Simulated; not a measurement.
**Structures of RbAlF₄: which is lowest?**

Plane-wave DFT with scalar-relativistic PAW potentials, cutoff 500 eV, Γ-centred meshes chosen by cell and gap, Gaussian smearing with energies taken to zero width. Every cell was relaxed (cell and atoms) in a run of its own, within the symmetry of its start. Functional: r2SCAN.

Relaxed structures (starts from databases or built by putting these elements on another compound's sites):
A. P4/mbm, 12 atoms in the computed cell, a = 5.115 Å, c = 6.285 Å; sites (symmetry × multiplicity) Rb m.mm × 2, Al 4/m.. × 2, F 4.. × 4 + m.2m × 4; start: database
B. P4/mmm, 6 atoms in the computed cell, a = 3.659 Å, c = 6.266 Å; sites (symmetry × multiplicity) Rb 4/mmm × 1, Al 4/mmm × 1, F 4mm × 2 + mmm. × 2; start: database

Rank them by energy. Could pressure change the order?

| structure | group | E − E(lowest) (meV/atom) | V (Å³/atom) | gap on mesh (eV) |
| --- | --- | --- | --- | --- |
| A | P4/mbm | 0.0 | 13.71 | 8.18 |
| B | P4/mmm | 3.6 | 13.98 | 8.06 |

A is lowest, 4 meV/atom under B. The lowest is also the densest of these, so pressure wouldn't bring one of the others in at first order. Other structures may lie lower than all of these, and vibrations aren't counted.

Timing: of two timed runs behind this (r2SCAN cell relaxation; inputs of 6 to 12 atoms), the shorter took 75 s of wall time and the longer 2.1 min, on one thread of Intel Xeon at 2.5 GHz (Skylake/Cascade Lake) or Intel Xeon at 2.7 GHz. The hosts were shared, so the times are rough. The program was a development build.
